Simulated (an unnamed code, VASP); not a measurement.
## Li2O: VASP beside the unnamed code

File INCAR:

```
SYSTEM = Li2O
  PREC = Accurate
  ENCUT = 520
  EDIFF = 1E-6
  ISMEAR = 0
  SIGMA = 0.02
  LREAL = .FALSE.
  LASPH = .TRUE.
  NELM = 100
  ALGO = Normal
  ISIF = 2
  LWAVE = .FALSE.
  LCHARG = .FALSE.
  GGA = PS
  NBANDS = 13
```

Contents of KPOINTS:

```
regular mesh
0
G
  8 8 8
  0 0 0
```

File POSCAR:

```
Li2O
1.0
   -0.0326332350      2.4122496550      2.3776071550
    2.4122496550     -0.0326332350      2.3776071550
    2.4201712400      2.4201712400     -0.0405548200
Li O
2 1
Direct
    0.2435441248      0.2435441248      0.2762359726
    0.7725540200      0.7725540200      0.7001439258
   -0.0160981448     -0.0160981448      0.0236201016
```

Input for the unnamed code:

```yaml
crystal:
  lattice:
    - [-0.032633235, 2.412249655, 2.377607155]
    - [2.412249655, -0.032633235, 2.377607155]
    - [2.42017124, 2.42017124, -0.04055482]
  atoms:
    - { symbol: Li, position: [0.2435441248, 0.2435441248, 0.2762359726] }
    - { symbol: Li, position: [0.77255402, 0.77255402, 0.7001439258] }
    - { symbol: O, position: [-0.0160981448, -0.0160981448, 0.0236201016] }
basis:
  ecutwfc: 420
kpoints:
  mp_grid: { grid: [8, 8, 8] }
hamiltonian:
  xc: pbesol
scf:
  occupations: { method: gaussian, width: 0.02 }
output:
  forces: true
  stress: true
  eigenvalues: true
```

Alike in both runs: task single point; functional PBEsol; k mesh 8 × 8 × 8; occupations gaussian, width 0.02 eV; no spin polarisation.

|  | VASP | unnamed code |
| --- | --- | --- |
| version | VASP 6.6.1 | unnamed code |
| potentials or method | VASP PAW PBE potentials, release 64 (Li_sv, O) | scalar-relativistic, plane waves, PAW |
| plane-wave cutoff (eV) | 520 | 420 |
| valence electrons in the cell | 12 | 12 |

The unnamed code gave:

* gap on the k mesh at the Fermi level (eV): 4.04
* least direct gap on the mesh (eV): 4.04
* rms of the force components (eV/Å): 0.345

Problem. Estimate VASP's values.

Solution. gap on the k mesh at the Fermi level (eV): 4.05; least direct gap on the mesh (eV): 4.05; rms of the force components (eV/Å): 0.355.

Atom by atom the forces differ by 0.011 eV/Å (rms over components).

Caveats: the PAW data sets were made with another functional, which shifts forces and pressure a little (VASP). A k mesh can miss the band edges.

Time and hardware:

|  | VASP | unnamed code |
| --- | --- | --- |
| wall time | not given | 6.8 s |
| run on | 1 core | 1 thread |
| processor | Intel Xeon 6975P-C | not recorded |
| launch command | `mpirun -np 1 vasp_std > vasp.out` | `dft run input.yaml --threads 1 --pin off --max-ram 1331MiB --backend cpu --events-out ev --progress --plain --runs-dir out` |

Each run was timed once on a host shared with other jobs, which can slow it. A time includes anything else that the run computed. The unnamed code was a development build.
